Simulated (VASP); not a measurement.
# GaS in VASP: a series of runs

One slab, GaS, is run at these levels: LDA; tasks: single point.

All numbers are computed with VASP 6.6.1; they aren't measurements. Logs are shortened: lines on timing, memory, paths and dates and some standing lists are left out, and cuts for length are marked.

### Step 1. Starting point

The cell holds a slab with vacuum, 4 atoms: a = 3.585 Å, b = 3.585 Å, c = 16.650 Å, α = 90.00°, β = 90.00°, γ = 120.00°.

### Step 2. Single point, LDA

The input, INCAR:

```
SYSTEM = GaS
PREC     = Accurate       ! precision mode
ENCUT    = 350            ! plane-wave cutoff, eV
EDIFF    = 1E-7           ! SCF threshold, eV
ISMEAR   = 0              ! smearing method
SIGMA    = 0.05           ! smearing width, eV
LREAL    = .FALSE.        ! projectors in reciprocal space
LASPH    = .TRUE.         ! aspherical terms in the spheres
NELM     = 120            ! most SCF steps
ALGO     = Normal         ! electronic algorithm
ISIF     = 2              ! what is computed and relaxed
LWAVE    = .FALSE.        ! write WAVECAR
LCHARG   = .FALSE.        ! write CHGCAR
LDIPOL   = .TRUE.       
IDIPOL   = 3            
DIPOL    = 0.5 0.5 0.500
GGA      = CA             ! functional
NBANDS   = 31             ! bands
LVHAR    = .TRUE.       
LVACPOTAV= .TRUE.
```

The input, KPOINTS:

```
regular mesh
0
G
  3 3 1
  0 0 0
```

The input, POSCAR:

```
GaS
1.0
    3.5850000000      0.0000000000      0.0000000000
   -1.7925000000      3.1047010700      0.0000000000
    0.0000000000      0.0000000000     16.6500000000
S Ga
2 2
Direct
    0.3333333333      0.6666666667      0.3603603604
    0.3333333333      0.6666666667      0.6396396396
    0.6666666667      0.3333333333      0.4255255255
    0.6666666667      0.3333333333      0.5744744745
```

Potentials or basis: VASP PAW LDA potentials, release 64 (S, Ga_d).

Run with:

```console
> cat potpaw_LDA.64/S/POTCAR potpaw_LDA.64/Ga_d/POTCAR > POTCAR
> mpirun -np 1 vasp_std > vasp.out
```

OUTCAR:

```text
SYSTEM = GaS
   PREC = Accurate
   ENCUT = 350
   EDIFF = 1E-7
   ISMEAR = 0
   LREAL = .FALSE.
   LASPH = .TRUE.
   NELM = 120
   ISIF = 2
   GGA = CA

 Found      3 irreducible k-points:

 Following reciprocal coordinates:
            Coordinates               Weight
  0.000000  0.000000  0.000000      1.000000
  0.333333 -0.000000  0.000000      6.000000
  0.333333  0.333333  0.000000      2.000000
   k-points           NKPTS =      3   k-points in BZ     NKDIM =      3   number of bands    NBANDS=     31
   number of dos      NEDOS =    301   number of ions     NIONS =      4
   total plane-waves  NPLWV =  62208
   dimension x,y,z NGX =    24 NGY =   24 NGZ =  108
   dimension x,y,z NGXF=    48 NGYF=   48 NGZF=  216
   ions per type =               2   2
   NGX,Y,Z   is equivalent  to a cutoff of  11.13, 11.13, 10.78 a.u.
   NGXF,Y,Z  is equivalent  to a cutoff of  22.26, 22.26, 21.57 a.u.
 SYSTEM =  GaS
   PREC   = accura    normal or accurate (medium, high low for compatibility)
   ISTART =      0    job   : 0-new  1-cont  2-samecut
   ICHARG =      2    charge: 1-file 2-atom 10-const
   ISPIN  =      1    spin polarized calculation?
   LNONCOLLINEAR =      F non collinear calculations
   LSORBIT =      F    spin-orbit coupling
   LASPH  =      T    aspherical Exc in radial PAW
   ENCUT  =  350.0 eV  25.72 Ry    5.07 a.u.   5.47  5.47 25.40*2*pi/ulx,y,z
   NELM   =    120;   NELMIN=  2; NELMDL= -5     # of ELM steps
   EDIFF  = 0.1E-06   stopping-criterion for ELM
   LREAL  =      F    real-space projection
   EDIFFG = 0.1E-05   stopping-criterion for IOM
   NSW    =      0    number of steps for IOM
   IBRION =     -1    ionic relax: 0-MD 1-quasi-New 2-CG
   NFREE  =      0    steps in history (QN), initial steepest desc. (CG)
   ISIF   =      2    stress and relaxation
   ISYM   =      2    0-nonsym 1-usesym 2-fastsym
   POTIM  = 0.5000    time-step for ionic-motion
   TEBEG  =    0.0;   TEEND  =   0.0 temperature during run
   PSTRESS=    0.0 pullay stress
   NELECT =      38.0000    total number of electrons
   NUPDOWN=      -1.0000    fix difference up-down
   EMIN   =  10.00;   EMAX   =-10.00  energy-range for DOS
   EFERMI =   0.00;   METHOD = LEGACY
   ISMEAR =     0;   SIGMA  =   0.05  broadening in eV -4-tet -1-fermi 0-gaus
   EFERMI_NEDOS =   21; number of points for ismear=-14 and -15
   IALGO  =     38    algorithm
   IMIX   =      4    mixing-type and parameters
     AMIX     =   0.40;   BMIX     =  1.00
     AMIX_MAG =   1.60;   BMIX_MAG =  1.00
  volume/ion in A,a.u.               =      46.33       312.65
  Fermi-wavevector in a.u.,A,eV,Ry     =   0.965373  1.824290 12.679871  0.931944
  Thomas-Fermi vector in A             =   2.095084
   LORBIT       =      0    0 simple, 1 ext, 2 COOP (PROOUT), +10 PAW based schemes
   GGA     = CA    functional components
   LHFCALC =     F    Hartree Fock is set to
   AEXX    =    0.0000 exact exchange contribution
   IVDW    =     0    specifies the selected vdW correction
   LEPSILON=     F    determine dielectric tensor
   LRPA    =     F    only Hartree local field effects (RPA)
 non-spin polarized calculation
 Gauss-broadening in eV      SIGMA  =   0.05
  energy-cutoff  :      350.00
  volume of cell :      185.32
 maximum number of plane-waves:      2811
 NGX is ok and might be reduce to    24
   NGX = 11   NGY = 11   NGZ = 51

 dipolmoment           0.000000      0.000000     -0.000000 electrons x Angstroem

 number of electron      37.9999988 magnetization

 dipolmoment           0.000000      0.000000      0.000000 electrons x Angstroem

 Free energy of the ion-electron system (eV)
  ---------------------------------------------------
  ext. energy  EPLUGINS =         0.00000000
  ---------------------------------------------------
  free energy    TOTEN  =       -18.60632495 eV

  energy without entropy =      -18.60632495  energy(sigma->0) =      -18.60632495

 E-fermi :  -1.8547     XC(G=0):  -5.1337

 val. band max:       -2.0733514755   @ k =   0.0000   0.0000   0.0000
 cond. band min:       0.4656138119   @ k =   0.0000   0.0000   0.0000
 fundamental gap:      2.5389652874
 Fermi energy:        -1.8547066155

 k-point     1 :       0.0000    0.0000    0.0000
  band No.  band energies     occupation
      1     -16.3460      2.00000
      2     -16.2321      2.00000
      3     -16.2321      2.00000
      4     -16.1824      2.00000
      5     -16.1824      2.00000
      6     -16.1489      2.00000
[... 23 lines left out ...]
     30       7.7113      0.00000
     31       8.1425      0.00000

 k-point     2 :       0.3333   -0.0000    0.0000
  band No.  band energies     occupation
      1     -16.4509      2.00000
      2     -16.3812      2.00000
      3     -16.2777      2.00000
      4     -16.2146      2.00000
      5     -16.1724      2.00000
      6     -16.1329      2.00000
[... 23 lines left out ...]
     30       7.5259      0.00000
     31       8.1790      0.00000

 k-point     3 :       0.3333    0.3333    0.0000
  band No.  band energies     occupation
      1     -16.4802      2.00000
      2     -16.4200      2.00000
      3     -16.2707      2.00000
      4     -16.2341      2.00000
      5     -16.1538      2.00000
      6     -16.1308      2.00000
[... 23 lines left out ...]
     30       8.5470      0.00000
     31       8.6873      0.00000

------------------------ aborting loop because EDIFF is reached ----------------------------------------

  FORCE on cell =-STRESS in cart. coord.  units (eV):
  Direction    XX          YY          ZZ          XY          YZ          ZX
  --------------------------------------------------------------------------------------
  -------------------------------------------------------------------------------------
  Total       -0.4027913     -0.4027913     -2.0873974      0.0000000      0.0000000      0.0000000
  in kB       -3.4823104     -3.4823104    -18.0464812      0.0000000      0.0000000      0.0000000
  external PRESSURE =      -8.3370340 kB  Pullay stress =       0.0000000 kB

 VOLUME and BASIS-vectors are now :
 -----------------------------------------------------------------------------
  energy-cutoff  :      350.00
  volume of cell :      185.32
      direct lattice vectors                 reciprocal lattice vectors
     3.585000000  0.000000000  0.000000000     0.278940028  0.161046100  0.000000000
    -1.792500000  3.104701070  0.000000000     0.000000000  0.322092201  0.000000000
     0.000000000  0.000000000 16.650000000     0.000000000  0.000000000  0.060060060

 POSITION                                       TOTAL-FORCE (eV/Angst)
 -----------------------------------------------------------------------------------
     -0.00000      2.06980      6.00000        -0.000000      0.000000      0.348239
     -0.00000      2.06980     10.65000        -0.000000      0.000000     -0.348239
      1.79250      1.03490      7.08500         0.000000     -0.000000      0.154347
      1.79250      1.03490      9.56500         0.000000     -0.000000     -0.154347
 -----------------------------------------------------------------------------------
    total drift:                                0.000001     -0.000001      0.000000

  FREE ENERGIE OF THE ION-ELECTRON SYSTEM (eV)
  ---------------------------------------------------
  free  energy   TOTEN  =       -18.6063249518 eV

  energy  without entropy=      -18.6063249518  energy(sigma->0) =      -18.60632495

 vacuum level on the upper side and lower side of the slab         4.405         4.405
```

Run time: 12 s. Hardware: 1 thread of AMD EPYC 9R45 (Zen 5), shared host; peak memory 0.15 GiB.

The run converged, but some of its settings lie outside the range that counts as converged, so its numbers aren't taken as properties of the slab.

Results:

```
Free energy                            : -18.6063 eV
Largest force                          : 0.348 eV/Å
Band gap on the k mesh                 : 2.54 eV, direct
Ionisation potential of the upper face : 6.48 eV
```

Caveat: the k mesh is coarse (spacing up to 0.67 Å⁻¹), so the values aren't converged; the cutoff is under 1.25 times the usual one of these potentials, so pressure, stress and relaxed cells hold a basis-set (Pulay) error.

### Step 3. Single point, LDA

Edit INCAR of step 2 so:

```diff
@@ -2,3 +2,3 @@
 PREC     = Accurate       ! precision mode
-ENCUT    = 350            ! plane-wave cutoff, eV
+ENCUT    = 500            ! plane-wave cutoff, eV
 EDIFF    = 1E-7           ! SCF threshold, eV
```

KPOINTS is that of step 2.

POSCAR is that of step 2.

Potentials or basis: VASP PAW LDA potentials, release 64 (S, Ga_d).

Run with:

```console
> cat potpaw_LDA.64/S/POTCAR potpaw_LDA.64/Ga_d/POTCAR > POTCAR
> mpirun -np 1 vasp_std > vasp.out
```

OUTCAR:

```text
SYSTEM = GaS
   PREC = Accurate
   ENCUT = 500
   EDIFF = 1E-7
   ISMEAR = 0
   LREAL = .FALSE.
   LASPH = .TRUE.
   NELM = 120
   ISIF = 2
   GGA = CA

 Found      3 irreducible k-points:

 Following reciprocal coordinates:
            Coordinates               Weight
  0.000000  0.000000  0.000000      1.000000
  0.333333 -0.000000  0.000000      6.000000
  0.333333  0.333333  0.000000      2.000000
   k-points           NKPTS =      3   k-points in BZ     NKDIM =      3   number of bands    NBANDS=     31
   number of dos      NEDOS =    301   number of ions     NIONS =      4
   total plane-waves  NPLWV =  98784
   dimension x,y,z NGX =    28 NGY =   28 NGZ =  126
   dimension x,y,z NGXF=    56 NGYF=   56 NGZF=  252
   ions per type =               2   2
   NGX,Y,Z   is equivalent  to a cutoff of  12.98, 12.98, 12.58 a.u.
   NGXF,Y,Z  is equivalent  to a cutoff of  25.97, 25.97, 25.16 a.u.
 SYSTEM =  GaS
   PREC   = accura    normal or accurate (medium, high low for compatibility)
   ISTART =      0    job   : 0-new  1-cont  2-samecut
   ICHARG =      2    charge: 1-file 2-atom 10-const
   ISPIN  =      1    spin polarized calculation?
   LNONCOLLINEAR =      F non collinear calculations
   LSORBIT =      F    spin-orbit coupling
   LASPH  =      T    aspherical Exc in radial PAW
   ENCUT  =  500.0 eV  36.75 Ry    6.06 a.u.   6.54  6.54 30.36*2*pi/ulx,y,z
   NELM   =    120;   NELMIN=  2; NELMDL= -5     # of ELM steps
   EDIFF  = 0.1E-06   stopping-criterion for ELM
   LREAL  =      F    real-space projection
   EDIFFG = 0.1E-05   stopping-criterion for IOM
   NSW    =      0    number of steps for IOM
   IBRION =     -1    ionic relax: 0-MD 1-quasi-New 2-CG
   NFREE  =      0    steps in history (QN), initial steepest desc. (CG)
   ISIF   =      2    stress and relaxation
   ISYM   =      2    0-nonsym 1-usesym 2-fastsym
   POTIM  = 0.5000    time-step for ionic-motion
   TEBEG  =    0.0;   TEEND  =   0.0 temperature during run
   PSTRESS=    0.0 pullay stress
   NELECT =      38.0000    total number of electrons
   NUPDOWN=      -1.0000    fix difference up-down
   EMIN   =  10.00;   EMAX   =-10.00  energy-range for DOS
   EFERMI =   0.00;   METHOD = LEGACY
   ISMEAR =     0;   SIGMA  =   0.05  broadening in eV -4-tet -1-fermi 0-gaus
   EFERMI_NEDOS =   21; number of points for ismear=-14 and -15
   IALGO  =     38    algorithm
   IMIX   =      4    mixing-type and parameters
     AMIX     =   0.40;   BMIX     =  1.00
     AMIX_MAG =   1.60;   BMIX_MAG =  1.00
  volume/ion in A,a.u.               =      46.33       312.65
  Fermi-wavevector in a.u.,A,eV,Ry     =   0.965373  1.824290 12.679871  0.931944
  Thomas-Fermi vector in A             =   2.095084
   LORBIT       =      0    0 simple, 1 ext, 2 COOP (PROOUT), +10 PAW based schemes
   GGA     = CA    functional components
   LHFCALC =     F    Hartree Fock is set to
   AEXX    =    0.0000 exact exchange contribution
   IVDW    =     0    specifies the selected vdW correction
   LEPSILON=     F    determine dielectric tensor
   LRPA    =     F    only Hartree local field effects (RPA)
 non-spin polarized calculation
 Gauss-broadening in eV      SIGMA  =   0.05
  energy-cutoff  :      500.00
  volume of cell :      185.32
 maximum number of plane-waves:      4753
 NGX is ok and might be reduce to    28
   NGX = 13   NGY = 13   NGZ = 61

 dipolmoment           0.000000      0.000000     -0.000000 electrons x Angstroem

 number of electron      38.0000007 magnetization

 dipolmoment           0.000000      0.000000      0.000000 electrons x Angstroem

 Free energy of the ion-electron system (eV)
  ---------------------------------------------------
  ext. energy  EPLUGINS =         0.00000000
  ---------------------------------------------------
  free energy    TOTEN  =       -18.60633614 eV

  energy without entropy =      -18.60633614  energy(sigma->0) =      -18.60633614

 E-fermi :  -1.7728     XC(G=0):  -5.1333

 val. band max:       -2.0735016763   @ k =   0.0000   0.0000   0.0000
 cond. band min:       0.4661810605   @ k =   0.0000   0.0000   0.0000
 fundamental gap:      2.5396827368
 Fermi energy:        -1.7727664129

 k-point     1 :       0.0000    0.0000    0.0000
  band No.  band energies     occupation
      1     -16.3555      2.00000
      2     -16.2420      2.00000
      3     -16.2420      2.00000
      4     -16.1923      2.00000
      5     -16.1923      2.00000
      6     -16.1590      2.00000
[... 23 lines left out ...]
     30       7.7114      0.00000
     31       8.1422      0.00000

 k-point     2 :       0.3333   -0.0000    0.0000
  band No.  band energies     occupation
      1     -16.4598      2.00000
      2     -16.3900      2.00000
      3     -16.2878      2.00000
      4     -16.2247      2.00000
      5     -16.1824      2.00000
      6     -16.1431      2.00000
[... 23 lines left out ...]
     30       7.5251      0.00000
     31       8.1775      0.00000

 k-point     3 :       0.3333    0.3333    0.0000
  band No.  band energies     occupation
      1     -16.4891      2.00000
      2     -16.4289      2.00000
      3     -16.2808      2.00000
      4     -16.2441      2.00000
      5     -16.1639      2.00000
      6     -16.1410      2.00000
[... 23 lines left out ...]
     30       8.5458      0.00000
     31       8.6858      0.00000

------------------------ aborting loop because EDIFF is reached ----------------------------------------

  FORCE on cell =-STRESS in cart. coord.  units (eV):
  Direction    XX          YY          ZZ          XY          YZ          ZX
  --------------------------------------------------------------------------------------
  -------------------------------------------------------------------------------------
  Total       -0.3384158     -0.3384158     -2.0237942      0.0000000     -0.0000000      0.0000000
  in kB       -2.9257551     -2.9257551    -17.4966035      0.0000000     -0.0000000      0.0000000
  external PRESSURE =      -7.7827046 kB  Pullay stress =       0.0000000 kB

 VOLUME and BASIS-vectors are now :
 -----------------------------------------------------------------------------
  energy-cutoff  :      500.00
  volume of cell :      185.32
      direct lattice vectors                 reciprocal lattice vectors
     3.585000000  0.000000000  0.000000000     0.278940028  0.161046100  0.000000000
    -1.792500000  3.104701070  0.000000000     0.000000000  0.322092201  0.000000000
     0.000000000  0.000000000 16.650000000     0.000000000  0.000000000  0.060060060

 POSITION                                       TOTAL-FORCE (eV/Angst)
 -----------------------------------------------------------------------------------
     -0.00000      2.06980      6.00000         0.000000     -0.000000      0.348711
     -0.00000      2.06980     10.65000         0.000000     -0.000000     -0.348711
      1.79250      1.03490      7.08500        -0.000000     -0.000000      0.153408
      1.79250      1.03490      9.56500        -0.000000      0.000000     -0.153408
 -----------------------------------------------------------------------------------
    total drift:                               -0.000001      0.000001      0.000000

  FREE ENERGIE OF THE ION-ELECTRON SYSTEM (eV)
  ---------------------------------------------------
  free  energy   TOTEN  =       -18.6063361351 eV

  energy  without entropy=      -18.6063361351  energy(sigma->0) =      -18.60633614

 vacuum level on the upper side and lower side of the slab         4.406         4.406
```

Run time: 18 s. Hardware: 1 thread of AMD EPYC 9R45 (Zen 5), shared host; peak memory 0.2 GiB.

These settings aren't checked as converged: the numbers below hold their error.

Results:

```
Free energy                            : -18.6063 eV
Largest force                          : 0.349 eV/Å
Band gap on the k mesh                 : 2.54 eV, direct
Ionisation potential of the upper face : 6.48 eV
```

Caveat: the k mesh is coarse (spacing up to 0.67 Å⁻¹), so the values aren't converged.
